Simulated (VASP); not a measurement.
# ZnO (P2_1) in VASP: a series of runs

One crystal, ZnO, is run at these levels: PBE; tasks: single point.

All numbers are computed with VASP 6.6.1; they aren't measurements. Logs are shortened: lines on timing, memory, paths and dates and some standing lists are left out, and cuts for length are marked.

### 1 The cell of the first run

Symmetry: P2_1, No. 4, monoclinic system. The conventional cell has a = 3.252 Å, b = 5.249 Å, c = 3.252 Å, α = 90.00°, β = 120.00°, γ = 90.00°. Around Zn (site symmetry 1) lie 4 O at 1.97 to 2.00 Å. Around O (site symmetry 1) lie 4 Zn at 1.97 to 2.00 Å.

### 2 Single point, PBE (mode 4 frozen in at -0.085 Å, equal normal strain along x, y and z -0.0083)

Input file INCAR:

```
SYSTEM = ZnO
  PREC = Accurate
  ENCUT = 520
  EDIFF = 1E-7
  ISMEAR = 0
  SIGMA = 0.05
  LREAL = .False.
  LASPH = .True.
  NELM = 100
  ALGO = Fast
  ISIF = 2
  LWAVE = .False.
  LCHARG = .True.
  GGA = PE
  LELF = .True.
  LVHAR = .True.
  NBANDS = 26
```

Input file KPOINTS:

```
Automatic mesh
0
Gamma
  9 9 6
  0 0 0
```

Input file POSCAR:

```
ZnO
1.0
    3.2518703718      0.0000000000      0.0000000000
   -1.6259351859      2.8162023518      0.0000000000
    0.0000000000      0.0000000000      5.2489411013
Zn O
2 2
Direct
    0.3073199932      0.6666666667      0.0014808809
    0.6926800068      0.3333333333      0.5014808809
    0.3542137647      0.6666666667      0.3806191191
    0.6457862353      0.3333333333      0.8806191191
```

Potentials or basis: VASP PAW PBE potentials, release 64 (Zn, O).

Started as:

```
$ cat potpaw_PBE.64/Zn/POTCAR potpaw_PBE.64/O/POTCAR > POTCAR
$ mpirun -np 1 vasp_std > vasp.out
```

OUTCAR:

```text
SYSTEM = ZnO
   PREC = Accurate
   ENCUT = 520
   EDIFF = 1E-7
   ISMEAR = 0
   LREAL = .False.
   LASPH = .True.
   NELM = 100
   ISIF = 2
   GGA = PE

 ion  position               nearest neighbor table
   1  0.307  0.667  0.001-   4 1.97   4 1.98   4 2.00   3 2.00
   2  0.693  0.333  0.501-   3 1.97   3 1.98   3 2.00   4 2.00
   3  0.354  0.667  0.381-   2 1.97   2 1.98   2 2.00   1 2.00
   4  0.646  0.333  0.881-   1 1.97   1 1.98   1 2.00   2 2.00

  LATTYP: Found a hexagonal cell.
 ALAT       =     3.2518703718
 C/A-ratio  =     1.6141298702

  Lattice vectors:

 A1 = (   3.2518703718,   0.0000000000,   0.0000000000)
 A2 = (  -1.6259351859,   2.8162023518,   0.0000000000)
 A3 = (   0.0000000000,   0.0000000000,   5.2489411013)

Analysis of symmetry for initial positions (statically):
=====================================================================
 Subroutine PRICEL returns:
 Original cell was already a primitive cell.

 Routine SETGRP: Setting up the symmetry group for a
 hexagonal supercell.

 Subroutine GETGRP returns: Found  2 space group operations
 (whereof  1 operations were pure point group operations)
 out of a pool of 24 trial point group operations.

The static configuration has the point symmetry C_1 .
 The point group associated with its full space group is C_2 .

Analysis of symmetry for dynamics (positions and initial velocities):
=====================================================================
 Subroutine PRICEL returns:
 Original cell was already a primitive cell.

 Routine SETGRP: Setting up the symmetry group for a
 hexagonal supercell.

 Subroutine GETGRP returns: Found  2 space group operations
 (whereof  1 operations were pure point group operations)
 out of a pool of 24 trial point group operations.

The dynamic configuration has the point symmetry C_1 .
 The point group associated with its full space group is C_2 .

 Subroutine INISYM returns: Found  2 space group operations
 (whereof  1 operations are pure point group operations),
 and found     1 'primitive' translations

----------------------------------------------------------------------------------------

                                     Primitive cell

  volume of cell :      48.0694

  direct lattice vectors                    reciprocal lattice vectors
     3.251870372  0.000000000  0.000000000     0.307515333  0.177544060  0.000000000
    -1.625935186  2.816202352  0.000000000     0.000000000  0.355088120  0.000000000
     0.000000000  0.000000000  5.248941101     0.000000000  0.000000000  0.190514616

  length of vectors
     3.251870372  3.251870372  5.248941101     0.355088120  0.355088120  0.190514616

  position of ions in fractional coordinates (direct lattice)
     0.307319993  0.666666667  0.001480881
     0.692680007  0.333333333  0.501480881
     0.354213765  0.666666667  0.380619119
     0.645786235  0.333333333  0.880619119

  ion indices of the primitive-cell ions
   primitive index   ion index
                 1           1
                 2           2
                 3           3
                 4           4

----------------------------------------------------------------------------------------

 KPOINTS: Automatic mesh

Automatic generation of k-mesh.
 Grid dimensions read from file:
 generate k-points for:    9    9    6

 Generating k-lattice:

  Cartesian coordinates                     Fractional coordinates (reciprocal lattice)
     0.034168370  0.019727118  0.000000000     0.111111111  0.000000000  0.000000000
     0.000000000  0.039454236  0.000000000     0.000000000  0.111111111  0.000000000
     0.000000000  0.000000000  0.031752436     0.000000000  0.000000000  0.166666667

  Length of vectors
     0.039454236  0.039454236  0.031752436

  Shift w.r.t. Gamma in fractional coordinates (k-lattice)
     0.000000000  0.000000000  0.000000000

 Subroutine IBZKPT returns following result:
 ===========================================

 Found    164 irreducible k-points:

 Following reciprocal coordinates:
            Coordinates               Weight
  0.000000  0.000000  0.000000      1.000000
  0.111111 -0.000000  0.000000      2.000000
  0.000000  0.111111  0.000000      2.000000
 -0.111111  0.111111  0.000000      2.000000
  0.222222 -0.000000  0.000000      2.000000
  0.000000  0.222222  0.000000      2.000000
[... 16 lines left out ...]
  0.333333  0.111111  0.000000      2.000000
 -0.111111  0.444444  0.000000      2.000000
 [... further k-points ...]
   k-points           NKPTS =    164   k-points in BZ     NKDIM =    164   number of bands    NBANDS=     26
   number of dos      NEDOS =    301   number of ions     NIONS =      4
   total plane-waves  NPLWV =  23040
   dimension x,y,z NGX =    24 NGY =   24 NGZ =   40
   dimension x,y,z NGXF=    48 NGYF=   48 NGZF=   80
   ions per type =               2   2
   NGX,Y,Z   is equivalent  to a cutoff of  12.27, 12.27, 12.67 a.u.
   NGXF,Y,Z  is equivalent  to a cutoff of  24.54, 24.54, 25.34 a.u.
 SYSTEM =  ZnO
   PREC   = accura    normal or accurate (medium, high low for compatibility)
   ISTART =      0    job   : 0-new  1-cont  2-samecut
   ICHARG =      2    charge: 1-file 2-atom 10-const
   ISPIN  =      1    spin polarized calculation?
   LNONCOLLINEAR =      F non collinear calculations
   LSORBIT =      F    spin-orbit coupling
   LASPH  =      T    aspherical Exc in radial PAW
   ENCUT  =  520.0 eV  38.22 Ry    6.18 a.u.   6.05  6.05  9.76*2*pi/ulx,y,z
   NELM   =    100;   NELMIN=  2; NELMDL= -5     # of ELM steps
   EDIFF  = 0.1E-06   stopping-criterion for ELM
   LREAL  =      F    real-space projection
   EDIFFG = 0.1E-05   stopping-criterion for IOM
   NSW    =      0    number of steps for IOM
   IBRION =     -1    ionic relax: 0-MD 1-quasi-New 2-CG
   NFREE  =      0    steps in history (QN), initial steepest desc. (CG)
   ISIF   =      2    stress and relaxation
   ISYM   =      2    0-nonsym 1-usesym 2-fastsym
   POTIM  = 0.5000    time-step for ionic-motion
   TEBEG  =    0.0;   TEEND  =   0.0 temperature during run
   PSTRESS=    0.0 pullay stress
   NELECT =      36.0000    total number of electrons
   NUPDOWN=      -1.0000    fix difference up-down
   EMIN   =  10.00;   EMAX   =-10.00  energy-range for DOS
   EFERMI =   0.00;   METHOD = LEGACY
   ISMEAR =     0;   SIGMA  =   0.05  broadening in eV -4-tet -1-fermi 0-gaus
   EFERMI_NEDOS =   21; number of points for ismear=-14 and -15
   IALGO  =     68    algorithm
   IMIX   =      4    mixing-type and parameters
     AMIX     =   0.40;   BMIX     =  1.00
     AMIX_MAG =   1.60;   BMIX_MAG =  1.00
  volume/ion in A,a.u.               =      12.02        81.10
  Fermi-wavevector in a.u.,A,eV,Ry     =   1.486687  2.809430 30.072097  2.210237
  Thomas-Fermi vector in A             =   2.599942
   LORBIT       =      0    0 simple, 1 ext, 2 COOP (PROOUT), +10 PAW based schemes
   GGA     = PE    functional components
   LHFCALC =     F    Hartree Fock is set to
   AEXX    =    0.0000 exact exchange contribution
   IVDW    =     0    specifies the selected vdW correction
   LEPSILON=     F    determine dielectric tensor
   LRPA    =     F    only Hartree local field effects (RPA)
 non-spin polarized calculation
 RMM-DIIS sequential band-by-band and
 Gauss-broadening in eV      SIGMA  =   0.05
  energy-cutoff  :      520.00
  volume of cell :       48.07
 maximum number of plane-waves:      1320
   NGX = 13   NGY = 13   NGZ = 19

 number of electron      36.0000019 magnetization

 Free energy of the ion-electron system (eV)
  ---------------------------------------------------
  ext. energy  EPLUGINS =         0.00000000
  ---------------------------------------------------
  free energy    TOTEN  =       -17.82434325 eV

  energy without entropy =      -17.82434325  energy(sigma->0) =      -17.82434325

 E-fermi :   1.3710     XC(G=0): -10.8628

 val. band max:        1.1225167827   @ k =   0.0000   0.0000   0.0000
 cond. band min:       1.8758535661   @ k =   0.0000   0.0000   0.0000
 fundamental gap:      0.7533367833
 Fermi energy:         1.3709760022

 k-point     1 :       0.0000    0.0000    0.0000
  band No.  band energies     occupation
      1     -16.8920      2.00000
      2     -16.1847      2.00000
      3      -4.6011      2.00000
      4      -4.5220      2.00000
      5      -4.5009      2.00000
      6      -4.4282      2.00000
[... 18 lines left out ...]
     25      15.0939      0.00000
     26      15.5790      0.00000

 k-point     2 :       0.1111   -0.0000    0.0000
  band No.  band energies     occupation
      1     -16.8260      2.00000
      2     -16.1542      2.00000
      3      -4.6538      2.00000
      4      -4.5055      2.00000
      5      -4.4503      2.00000
      6      -4.3786      2.00000
[... 18 lines left out ...]
     25      15.1286      0.00000
     26      15.5744      0.00000

 k-point     3 :       0.0000    0.1111    0.0000
  band No.  band energies     occupation
      1     -16.8257      2.00000
      2     -16.1551      2.00000
      3      -4.6388      2.00000
      4      -4.4949      2.00000
      5      -4.4688      2.00000
      6      -4.3790      2.00000
[... 18 lines left out ...]
     25      15.1816      0.00000
     26      15.4374      0.00000

 k-point     4 :      -0.1111    0.1111    0.0000
  band No.  band energies     occupation
      1     -16.8254      2.00000
      2     -16.1561      2.00000
      3      -4.6103      2.00000
      4      -4.5303      2.00000
      5      -4.4705      2.00000
      6      -4.3907      2.00000
[... 18 lines left out ...]
     25      15.1903      0.00000
     26      15.3506      0.00000
[... 496 lines left out ...]
      1     -16.5035      2.00000
      2     -16.0333      2.00000
      3      -4.7800      2.00000
      4      -4.4701      2.00000
      5      -4.4027      2.00000
      6      -4.1992      2.00000
[... 18 lines left out ...]
     25      13.9021      0.00000
     26      15.6528      0.00000

 k-point    23 :       0.3333    0.1111    0.0000
  band No.  band energies     occupation
      1     -16.3061      2.00000
      2     -15.9832      2.00000
      3      -4.7570      2.00000
      4      -4.5029      2.00000
      5      -4.2970      2.00000
      6      -4.0661      2.00000
[... 18 lines left out ...]
     25      13.6573      0.00000
     26      15.3382      0.00000

 k-point    24 :      -0.1111    0.4444    0.0000
  band No.  band energies     occupation
      1     -16.2942      2.00000
      2     -16.0016      2.00000
      3      -4.7476      2.00000
      4      -4.4357      2.00000
      5      -4.3349      2.00000
      6      -4.0606      2.00000
[... 18 lines left out ...]
     25      13.6668      0.00000
     26      15.0952      0.00000

 [... further k-points ...]

------------------------ aborting loop because EDIFF is reached ----------------------------------------

  FORCE on cell =-STRESS in cart. coord.  units (eV):
  Direction    XX          YY          ZZ          XY          YZ          ZX
  --------------------------------------------------------------------------------------
  -------------------------------------------------------------------------------------
  Total        1.3029379      1.3388037      1.2122465      0.1078177      0.0000000      0.0000000
  in kB       43.4275690     44.6229938     40.4047806      3.5936192      0.0000000      0.0000000
  external PRESSURE =      42.8184478 kB  Pullay stress =       0.0000000 kB

 VOLUME and BASIS-vectors are now :
 -----------------------------------------------------------------------------
  energy-cutoff  :      520.00
  volume of cell :       48.07
      direct lattice vectors                 reciprocal lattice vectors
     3.251870372  0.000000000  0.000000000     0.307515333  0.177544060  0.000000000
    -1.625935186  2.816202352  0.000000000     0.000000000  0.355088120  0.000000000
     0.000000000  0.000000000  5.248941101     0.000000000  0.000000000  0.190514616

 POSITION                                       TOTAL-FORCE (eV/Angst)
 -----------------------------------------------------------------------------------
     -0.08459      1.87747      0.00777         0.176209      0.009116      0.035986
      1.71053      0.93873      2.63224        -0.176209     -0.009116      0.035986
      0.06790      1.87747      1.99785        -0.004204      0.009291     -0.035986
      1.55803      0.93873      4.62232         0.004204     -0.009291     -0.035986
 -----------------------------------------------------------------------------------
    total drift:                               -0.000001     -0.000002      0.000195

  FREE ENERGIE OF THE ION-ELECTRON SYSTEM (eV)
  ---------------------------------------------------
  free  energy   TOTEN  =       -17.8243432471 eV

  energy  without entropy=      -17.8243432471  energy(sigma->0) =      -17.82434325
```

Wall time 92 s (1 thread of Intel Xeon Platinum 8488C (Sapphire Rapids), shared host); peak memory 0.28 GiB.

Results:

| Quantity | Value |
| --- | --- |
| Free energy | -17.8243 eV |
| Pressure | 4.3 GPa |
| Largest force | 0.180 eV/Å |
| Band gap on the k mesh | 0.75 eV, direct |

Forces on the atoms (eV/Å):
```
Zn   0.176  0.009  0.036
Zn  -0.176 -0.009  0.036
O   -0.004  0.009 -0.036
O    0.004 -0.009 -0.036
```

### 3 Single point, PBE (mode 4 frozen in at -0.171 Å, equal normal strain along x, y and z +0.0000)

Input file INCAR:

```
ALGO = Fast ; EDIFF = 1E-6
ENCUT = 520 ; GGA = PE
ISIF = 2 ; ISMEAR = 0
LASPH = T ; LCHARG = T
LELF = T ; LREAL = F
LVHAR = T ; LWAVE = F
NBANDS = 26 ; NELM = 100
PREC = Accurate ; SIGMA = 0.05
```

Input file KPOINTS:

```
k-points
0
Gamma
  9 9 6
```

Input file POSCAR:

```
ZnO
1.0
    3.2790867922      0.0000000000      0.0000000000
   -1.6395433961      2.8397724632      0.0000000000
    0.0000000000      0.0000000000      5.2928719384
Zn O
2 2
Direct
    0.2812761568      0.6666666667      0.0014808809
    0.7187238432      0.3333333333      0.5014808809
    0.3751186750      0.6666666667      0.3806191191
    0.6248813250      0.3333333333      0.8806191191
```

Potentials or basis: VASP PAW PBE potentials, release 64 (Zn, O).

Started as:

```
$ cat potpaw_PBE.64/Zn/POTCAR potpaw_PBE.64/O/POTCAR > POTCAR
$ mpirun -np 1 vasp_std > vasp.out
```

OUTCAR:

```text
EDIFF = 1E-6
   ENCUT = 520
   GGA = PE
   ISIF = 2
   ISMEAR = 0
   LASPH = T
   LREAL = F
   NELM = 100
   PREC = Accurate

 ion  position               nearest neighbor table
   1  0.281  0.667  0.001-   4 1.97   4 2.00   4 2.03   3 2.03
   2  0.719  0.333  0.501-   3 1.97   3 2.00   3 2.03   4 2.03
   3  0.375  0.667  0.381-   2 1.97   2 2.00   2 2.03   1 2.03
   4  0.625  0.333  0.881-   1 1.97   1 2.00   1 2.03   2 2.03

  LATTYP: Found a hexagonal cell.
 ALAT       =     3.2790867922
 C/A-ratio  =     1.6141298702

  Lattice vectors:

 A1 = (   3.2790867922,   0.0000000000,   0.0000000000)
 A2 = (  -1.6395433961,   2.8397724632,   0.0000000000)
 A3 = (   0.0000000000,   0.0000000000,   5.2928719384)

Analysis of symmetry for initial positions (statically):
=====================================================================
 Subroutine PRICEL returns:
 Original cell was already a primitive cell.

 Routine SETGRP: Setting up the symmetry group for a
 hexagonal supercell.

[... 170 lines left out ...]
  free energy    TOTEN  =       -17.79367276 eV

  energy without entropy =      -17.79367276  energy(sigma->0) =      -17.79367276

 E-fermi :   1.1859     XC(G=0): -10.7402

 val. band max:        0.8837709858   @ k =   0.0000   0.0000   0.0000
 cond. band min:       1.5935349917   @ k =   0.0000   0.0000   0.0000
 fundamental gap:      0.7097640059
 Fermi energy:         1.1859244186

 k-point     1 :       0.0000    0.0000    0.0000
  band No.  band energies     occupation
      1     -16.9003      2.00000
      2     -16.2222      2.00000
      3      -4.7683      2.00000
      4      -4.6877      2.00000
      5      -4.5840      2.00000
      6      -4.4973      2.00000
[... 685 lines left out ...]
     25      13.5813      0.00000
     26      14.6233      0.00000

 [... further k-points ...]

------------------------ aborting loop because EDIFF is reached ----------------------------------------

  FORCE on cell =-STRESS in cart. coord.  units (eV):
  Direction    XX          YY          ZZ          XY          YZ          ZX
  --------------------------------------------------------------------------------------
  -------------------------------------------------------------------------------------
  Total        0.0923000      0.2540494     -0.0649001      0.1462157      0.0000000      0.0000000
  in kB        3.0004358      8.2584955     -2.1097372      4.7530963      0.0000000      0.0000000
  external PRESSURE =       3.0497314 kB  Pullay stress =       0.0000000 kB

 VOLUME and BASIS-vectors are now :
 -----------------------------------------------------------------------------
  energy-cutoff  :      520.00
  volume of cell :       49.29
      direct lattice vectors                 reciprocal lattice vectors
     3.279086792  0.000000000  0.000000000     0.304962956  0.176070445  0.000000000
    -1.639543396  2.839772463  0.000000000     0.000000000  0.352140889  0.000000000
     0.000000000  0.000000000  5.292871938     0.000000000  0.000000000  0.188933345

 POSITION                                       TOTAL-FORCE (eV/Angst)
 -----------------------------------------------------------------------------------
     -0.17070      1.89318      0.00784         0.354813      0.035960      0.103090
      1.81024      0.94659      2.65427        -0.354813     -0.035960      0.103090
      0.13702      1.89318      2.01457        -0.060091      0.035535     -0.103090
      1.50253      0.94659      4.66100         0.060091     -0.035535     -0.103090
 -----------------------------------------------------------------------------------
    total drift:                               -0.000001     -0.000001     -0.002002

  FREE ENERGIE OF THE ION-ELECTRON SYSTEM (eV)
  ---------------------------------------------------
  free  energy   TOTEN  =       -17.7936727551 eV

  energy  without entropy=      -17.7936727551  energy(sigma->0) =      -17.79367276
```

stdout:

```text
POSCAR found type information on POSCAR ZnO
 POSCAR found :  2 types and       4 ions
 scaLAPACK will be used
 LDA part: xc-table for (Slater+PW92), standard interpolation
 POSCAR, INCAR and KPOINTS ok, starting setup
 FFT: planning ... GRIDC
 FFT: planning ... GRID_SOFT
 FFT: planning ... GRID
 WAVECAR not read
 entering main loop
```

Wall time 83 s (1 thread of Intel Xeon Platinum 8488C (Sapphire Rapids), shared host); peak memory 0.28 GiB.

Results:

```yaml
Free_energy: -17.7937 eV
Pressure: 0.3 GPa
Largest_force: 0.371 eV/Å
Band_gap_on_the_k_mesh: 0.71 eV, direct
```

Forces on the atoms (eV/Å):
```
Zn   0.355  0.036  0.103
Zn  -0.355 -0.036  0.103
O   -0.060  0.036 -0.103
O    0.060 -0.036 -0.103
```

Stress tensor (GPa, compression positive):
```
 0.30  0.48  0.00
 0.48  0.83  0.00
 0.00  0.00 -0.21
```
